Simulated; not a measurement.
**How much do the gradients of Rb3PbCl5 depend on the method?**

Cell: an entry of the Crystallography Open Database (COD), ions relaxed with PBE at fixed cell.

Space group Pnma (No. 62); a = 8.6350, b = 15.7311, c = 8.3887 Å.

| site | Wyckoff | site symmetry | x | y | z |
| --- | --- | --- | --- | --- | --- |
| Rb1 | 8d | 1 | 0.2617 | 0.4539 | 0.9663 |
| Rb9 | 4c | .m. | 0.9208 | 0.2500 | 0.8600 |
| Pb | 4c | .m. | 0.0721 | 0.2500 | 0.3541 |
| Cl17 | 8d | 1 | 0.3890 | 0.6243 | 0.1281 |
| Cl25 | 8d | 1 | 0.9507 | 0.3865 | 0.1762 |
| Cl33 | 4c | .m. | 0.2746 | 0.2500 | 0.0243 |

One atom of each set is listed.

First run. The numbers come from a DFT calculation (PBE, plane waves and PAW, scalar-relativistic, 420 eV cutoff, Γ-centred 4×2×4 k-points, Fermi–Dirac smearing 0.02 eV).

| site | V_zz (10²¹ V/m²) | η |
| --- | --- | --- |
| Rb1 | -2.96 | 0.95 |
| Rb9 | -0.68 | 0.53 |
| Pb | 4.39 | 0.22 |
| Cl17 | 4.02 | 0.25 |
| Cl25 | 6.45 | 0.16 |
| Cl33 | 7.47 | 0.47 |

Second run. The same atoms and settings, except that the gradients are read without the response of the frozen cores to their surroundings (frozen_core: stored), which the first run includes.

Task: What does the second run give?

Result: 

```
site   V_zz     η  change of V_zz
 Rb1  -2.88  0.95           +0.08
 Rb9  -0.67  0.53           +0.01
  Pb   4.41  0.54           +0.02
Cl17   3.97  0.26           -0.05
Cl25   6.34  0.16           -0.11
Cl33   7.35  0.47           -0.12
```

The largest change of V_zz is on Cl33, from 7.47 to 7.35. The whole tensor moves most on Pb, by 0.74 along its most changed direction. In per cent, |V_zz| changes by -3 to -1 on Rb, 0 on Pb, -2 to -1 on Cl (all sites that start above 0.5). Where |V_zz| stays above 0.1, η moves most on Pb, from 0.22 to 0.54.

Spin–orbit coupling is left out, which by the program's warning shifts gradients at and beside heavy atoms such as Pb by some per cent, and by up to a factor of two.

Of two timed runs behind this (inputs of 36 atoms), the shorter needed 2.4 min of wall time and the longer 6 min, on 4 threads of Arm Neoverse V1. Launch command: `dft run input.yaml --threads 4 --pin off --max-ram 8192MiB --backend cpu --events-out ev --progress --plain --runs-dir out`. The hosts were shared, so the times are rough. The program was a development build.
